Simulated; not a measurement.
Runs of the program on HfC. The structure is cubic, space group Fm-3m (No. 225). Conventional cell: a = 4.650 Å, b = 4.650 Å, c = 4.650 Å, α = 90.00°, β = 90.00°, γ = 90.00°. Hf (site symmetry m-3m) is surrounded by 6 C at 2.33 Å. Around C (site symmetry m-3m) lie 6 Hf at 2.33 Å.

```csv
task,level,potentials or basis,spin,U,fixed moment (μB),cell,cutoff (eV),smearing,start of the occupations,double counting,hubbard projectors,basis error allowed,gap on the mesh (eV),pressure (GPa),moment (μB)
single point,RPBE+D3(BJ)+ATM+U,"all-electron LAPW, inner shells corrected to Dirac's equation","collinear, random start",Hf d U = 6.2 eV,-,as given,302,cold 0.025 eV,low_spin,fll,atomic,0.001 eV/atom,0.35,-31.5,0.00
single point,Slater exchange only,"all-electron LAPW, scalar-relativistic","collinear, ferromagnetic start",-,1.0,"atoms moved at random, drawn with an rms of 0.15 Å",335,fermi-dirac 0.1 eV,-,-,-,0.001 eV/atom,-,4.7,-
relaxation of cell and atoms,LDA,"all-electron LAPW, non-relativistic","collinear, random start",-,-,relaxed from: volume scaled by 0.88,-,gaussian 0.025 eV,-,-,-,0.001 eV/atom,-,0.0,0.00
electron localisation function,PBE,all-electron PAW datasets made for the crystal,off,-,-,volume scaled by 1.04,400,fermi-dirac 0.15 eV,-,-,-,-,(a),-8.2,-
```

Alike in all rows: k mesh 10 × 10 × 10.

Fill in the values left out.

(a) none.

Caveats: the starting moments weren't kept (some runs); the pressure on the cell as given is tens of GPa (some runs); U is the effective U less J, on atomic orbitals that reach past the spheres (some runs); spin-orbit coupling is left out, which moves the levels of the heavy elements (some runs); the U is typed as a test and isn't derived for this compound (some runs); the total moment is fixed, so each spin has its own Fermi level (some runs); relativity is left out, which matters for the heavier elements (some runs).

A k mesh can miss the band edges, and the runs leave out spin-orbit coupling on Hf.

The runs don't all hold the same shells in valence.

Timing: 4 timed runs behind this (inputs of 2 atoms) needed 11 s to 13 min of wall time each, on one thread of AMD EPYC 7R43 (Zen 3). Among them: LDA cell relaxation, 3.3 min. Launch command: `dft run input.yaml --threads 1 --pin off --max-ram 2560MiB --backend cpu --events-out ev --progress --plain --runs-dir out`. The hosts were shared, so the times are rough. The program was a development build.
